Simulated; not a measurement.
**Formation energy of GdSF**

Method: r²SCAN, scalar-relativistic; collinear spin; PAW, 500 eV, 6×6×4 k-mesh, Gaussian smearing of 0.05 eV; PAW files: the program's generated set soft_2.

The chain of runs began from a cell as deposited in COD, expanded in volume.

Symmetry: P4/nmm, No. 129, tetragonal system. Conventional cell: a = 3.835 Å, b = 3.835 Å, c = 6.861 Å, α = 90.00°, β = 90.00°, γ = 90.00°. Around Gd (site symmetry 4mm) lie 4 F at 2.48 Å and 4 S at 2.84 Å. S (site symmetry 4mm) has 5 Gd at 2.84 to 2.87 Å and 4 F at 3.09 Å as nearest neighbours. Around F (site symmetry -4m2) lie 4 Gd at 2.48 Å and 4 F at 2.71 Å. (Neighbours are counted to 15 % beyond the shortest distance.)

The elements were computed in their standard states (gases as isolated molecules) with the same datasets, cutoff and functional. The compound's run is ferromagnetic, with site spin moments Gd 6.92 μB. Absolute energies hang on the potentials; compare differences alone.

Energy of the relaxed cell (6 atoms, smearing extrapolated to zero): -22137.665 eV. Elements, in eV/atom: Gd -9346.238, S -905.816, F -806.856.

Question: What is the formation energy?

Answer: [-22137.665 − (2 × -9346.238 + 2 × -905.816 + 2 × -806.856)] / 6 = -3.31 eV/atom, or -319 kJ per mole of atoms.

The value is for 0 K, without zero-point energy and without any correction for the binding of gas molecules. Uncorrected semilocal values for oxides, chalcogenides and halides often miss by tenths of an eV an atom. A negative value shows stability against the elements alone, not against other compounds or structures.

Bader charges against formal ones: Gd +2.09 (+3), S −1.26 (−2), F −0.83 (−1). The cations give up 70 % of the formal charge; Bader charges stay under formal ones because the anions' density reaches into the cations' basins.

Formal charges Gd³⁺, S²⁻, F⁻ leave Gd³⁺ with an open 4f⁷ shell. A part-filled shell gives a gap only if something splits it: here on each such atom exchange fills one spin channel and leaves the other empty, so the half-filled shell acts almost as a closed one, and the gap is 1.44 eV.

Semilocal functionals without a U place occupied f levels too high and empty ones too low, so gaps that touch them come out too small. No spin–orbit coupling, a notable omission for heavy elements. The run wasn't fully tested for a lower electronic state. Site moments are of spin, integrated over atomic spheres.

The run behind this (6 atoms in its input, 2 SCF iterations) took 41 s on 4 threads of Intel Xeon Platinum 8488C (Sapphire Rapids), with a peak memory of 1.3 GiB. Launch command: `dft run input.yaml --threads 4 --pin off --max-ram 8192MiB --backend cpu --events-out ev --progress --plain --runs-dir out`. The host was shared with other jobs. The program was a development build.
